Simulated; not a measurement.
Runs of the program on MnNi3. The structure is cubic, space group Pm-3m (No. 221). Conventional cell: a = 3.593 Å, b = 3.593 Å, c = 3.593 Å, α = 90.00°, β = 90.00°, γ = 90.00°. Around Ni (site symmetry 4/mmm) lie 8 Ni at 2.54 Å and 4 Mn at 2.54 Å. Mn (site symmetry m-3m) has 12 Ni at 2.54 Å as nearest neighbours.

| spin | fixed moment (μB) | k mesh | gap on the mesh (eV) | pressure (GPa) | moment (μB) |
| --- | --- | --- | --- | --- | --- |
| collinear, ferromagnetic start | - | 7 × 7 × 7 | none | -4.0 | 4.88 |
| collinear, ferromagnetic start | 5.2 | 6 × 6 × 6 | - | -3.0 | 5.20 |
| off | - | 7 × 7 × 7 | none | -13.3 | - |
| collinear, random start | - | 7 × 7 × 7 | none | -4.0 | 4.88 |
| collinear, ferromagnetic start | 14.0 | 6 × 6 × 6 | - | 79.8 | 14.00 |
| collinear, program default start | 0.0 | 6 × 6 × 6 | - | -13.3 | 0.00 |
| non-collinear, random start | - | 5 × 5 × 5 | none | -3.3 | 5.11 |
| collinear, ferrimagnetic start | - | 7 × 7 × 7 | none | -4.0 | 4.88 |
| collinear, ferromagnetic start | 1.8 | 6 × 6 × 6 | - | (b) | 1.80 |
| collinear, antiferromagnetic start | - | 7 × 7 × 7 | none | -4.0 | 4.88 |
| collinear, ferromagnetic start | 7.0 | 6 × 6 × 6 | - | 4.7 | 7.00 |
| collinear, ferromagnetic start | 8.8 | 6 × 6 × 6 | - | (a) | 8.80 |

Alike in all rows: task single point; level PBE; potentials or basis built-in PAW; cell as given; cutoff (eV) 420; smearing fermi-dirac 0.05 eV.

Problem. Estimate the missing entries.

Solution. (a) 16.7; (b) -8.7.

Caveats: the total moment is fixed, so each spin has its own Fermi level (some runs); the thresholds are loose for stress (some runs); the starting moments weren't kept (some runs); the pressure on the cell as given is tens of GPa (some runs).

A gap of «none» marks a metal or a gap under the smearing width.

Run times: 12 timed runs behind this (PBE single point; inputs of 4 atoms) took 1.6 to 40 s of wall time each (median 4.9 s), on 2 threads of Arm Neoverse V1. Launch command: `dft run input.yaml --threads 2 --pin off --max-ram 5632MiB --backend cpu --events-out ev --progress --plain --runs-dir out`. The hosts were shared, so the times are rough. The program was a development build.
